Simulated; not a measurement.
Which functional gives which lattice for FeSe2?

Starting cell:

```
Fe Se
1.0
     4.78924    0.00000    0.00000
     0.00000    5.76383    0.00000
     0.00000    0.00000    3.59048
Fe Se
2 4
Direct
  0.00000 0.00000 0.00000
  0.50000 0.50000 0.50000
  0.21810 0.36743 0.00000
  0.78190 0.63257 0.00000
  0.71810 0.13257 0.50000
  0.28190 0.86743 0.50000
```

Plane waves and PAW, scalar-relativistic (no spin–orbit coupling), 6×4×6 k-mesh. Spin-polarised, with starting moments of only 0.05 μB, left from an earlier run whose moments had collapsed. In the setting of the table the starting cell (space group Pnnm) has 4.789 × 5.764 × 3.590 Å. Each functional was followed to zero pressure with shape and atoms relaxed, then fitted over four more volumes within ±4 % of it.

Q: What cell, stiffness and gap does each give?

A: 
| functional | V0 (Å³/atom) | cell | B0 (GPa) | B′ from the pressures | gap on the mesh | largest moment in an atom's sphere (μB) | cutoff (eV) |
| --- | --- | --- | --- | --- | --- | --- | --- |
| PBE + D3(BJ)-ATM | 16.17 | 4.753 × 5.727 × 3.565 Å | 130 | 4.7 | 0.39 eV | none | 420 |
| PBE + D3(BJ) | 16.09 | 4.744 × 5.719 × 3.559 Å | 131 | 4.7 | 0.39 eV | none | 420 |

All end without moments, so cell, stiffness and gap are those of the non-magnetic state; with so small a start a magnetic state isn't ruled out. Of 3 runs of this kind 1 is left out: 1 is in doubt (a loose fit, a gap or moment that comes and goes along the fit, no cell at zero pressure, a state that may not be the lowest or a known fault).

Caveats: gaps at these levels are rough, and mostly too small.

Points behind the fit for PBE + D3(BJ):

| V (Å³/atom) | E − Emin (meV/atom) | P (GPa) |
| --- | --- | --- |
| 15.449 | 11.39 | 5.90 |
| 15.771 | 2.74 | 2.78 |
| 16.093 | 0.00 | 0.00 |
| 16.415 | 2.53 | -2.48 |
| 16.737 | 9.77 | -4.69 |

The two treatments give nearly the same lattice. Including the three-body term raises the volume from 16.09 to 16.17 Å³/atom, lengthens all three axes slightly and leaves the stiffness almost unchanged. This fits the net repulsion that three-body dispersion usually contributes in dense solids, where it offsets part of the pairwise attraction. Both cells are still somewhat smaller than the measured one for ferroselite; too much dispersion attraction is one possible cause, PBE's description of the Fe–Se and Se–Se bonds another.

The gap fits the usual picture of marcasite-type FeSe2: Se–Se pairs count as Se2 dianions, leaving Fe(II) with a low-spin d6 shell. The filled t2g-like states are then separated from empty eg-like states that are antibonding with Se. The identical gap of 0.39 eV is no independent confirmation, because the dispersion terms depend on the atomic positions and affect the bands only through the geometry. The comparison therefore tests the dispersion correction to the lattice, not the underlying description of the Fe d electrons.

Timing: 14 of the runs behind this (inputs of 6 atoms) took 19 to 63 s of wall time each (median 50 s), on 4 threads of Arm Neoverse V1. Of these: PBE fixed-volume relaxation, 52 s; PBE single point, 63 s. Launch command: `dft run input.yaml --threads 4 --pin off --max-ram 8192MiB --backend cpu --events-out ev --progress --plain --runs-dir out`. This isn't a like-for-like benchmark. The hosts were shared with other jobs. The program was a development build.
